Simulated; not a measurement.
# Bands of ZrO

```
CELL_PARAMETERS angstrom
0.00000 2.31000 2.31000
2.31000 0.00000 2.31000
2.31000 2.31000 0.00000
ATOMIC_POSITIONS crystal
Zr 0.00000 0.00000 0.00000
O 0.50000 0.50000 0.50000
```

Atoms are numbered in the order listed.

Conventional cell: a = 4.620 Å, b = 4.620 Å, c = 4.620 Å, α = 90.00°, β = 90.00°, γ = 90.00°. Zr (atom 1) is surrounded by 6 O at 2.31 Å. O (atom 2) is surrounded by 6 Zr at 2.31 Å.

The cell comes from COD entry 9008779, which wasn't checked; take it as a given geometry.

Level of theory: DFT, PBE, all-electron LAPW, scalar-relativistic.

Settings: a Γ-centred 10×10×10 k mesh, Fermi–Dirac smearing of 0.02 eV, basis error target 0.5 meV/atom, no spin polarisation.

Points in fractions of the reciprocal vectors of this cell: Γ (0, 0, 0), X (0.5, 0, 0.5), U (0.625, 0.25, 0.625), K (0.375, 0.375, 0.75), L (0.5, 0.5, 0.5), W (0.5, 0.25, 0.75). The path joins them by straight lines in the order Γ–X–U–K–Γ–L–W–X; legs that retrace an earlier one aren't tabulated. Energies are in eV from the Fermi level.

(1) Metal or insulator at this level of theory?

(2) Tabulate bands 15 to 21, counted from the lowest band of the run, along the path.

## Answers

(1) No gap opens: metallic or semimetallic.

(2) 
```
k (1/Å)  point  band 15  band 16  band 17  band 18  band 19  band 20  band 21
   0.00      Γ   -21.64    -5.88    -5.88    -5.88    -0.97    -0.97    -0.97
   0.34          -21.36    -7.07    -6.05    -6.05    -1.61    -0.17    -0.17
   0.68          -21.08    -8.06    -6.22    -6.22    -2.78     0.89     1.60
   1.02          -21.26    -7.57    -6.21    -6.21    -3.68     1.86     2.47
   1.36      X   -21.46    -6.97    -6.15    -6.15    -4.00     2.12     2.77
   1.48          -21.42    -6.97    -6.30    -6.22    -3.82     2.19     2.89
   1.60          -21.33    -6.99    -6.67    -6.41    -3.36     2.38     2.99
   1.72          -21.19    -7.11    -7.01    -6.67    -2.73     2.38     2.61
   1.84      U   -21.03    -7.56    -7.02    -6.96    -1.96     1.78     2.80
   2.05          -20.94    -7.79    -7.07    -7.05    -1.31     0.90     2.77
   2.26          -20.90    -7.89    -7.11    -7.07    -0.31    -0.27     2.73
   2.47          -20.94    -7.79    -7.07    -7.05    -1.31     0.90     2.77
   2.67      K   -21.03    -7.56    -7.02    -6.96    -1.96     1.78     2.80
   3.03          -20.65    -8.47    -7.57    -6.97     0.23     0.55     1.62
   3.39          -20.77    -8.24    -7.41    -6.62    -0.76     0.29     1.20
   3.76          -21.31    -6.92    -6.53    -6.11    -1.06    -0.64    -0.09
   4.12      Γ   -21.64    -5.88    -5.88    -5.88    -0.97    -0.97    -0.97
   4.41          -21.41    -6.57    -6.26    -6.26    -0.94    -0.62    -0.62
   4.71          -20.89    -7.84    -6.99    -6.99    -0.59     0.32     0.32
   5.00          -20.43    -8.85    -7.58    -7.58     0.20     1.47     1.47
   5.29      L   -20.25    -9.23    -7.80    -7.80     0.76     2.04     2.04
   5.53          -20.36    -9.00    -7.70    -7.67     0.64     1.21     2.13
   5.77          -20.63    -8.44    -7.43    -7.37     0.22     0.25     2.59
   6.02          -20.90    -7.89    -7.11    -7.07    -0.31    -0.27     2.73
   6.26      W   -21.01    -7.68    -6.95    -6.95    -0.48    -0.48     2.43
   6.43          -21.07    -7.48    -7.00    -6.82    -1.72     0.83     2.41
   6.60          -21.23    -7.00    -6.97    -6.59    -2.82     2.11     2.34
   6.77          -21.39    -6.98    -6.41    -6.31    -3.65     2.23     3.03
   6.94      X   -21.46    -6.97    -6.15    -6.15    -4.00     2.12     2.77
```

The run behind this (2 atoms in its input) needed 14 s on one thread (processor not recorded). The program was a development build.
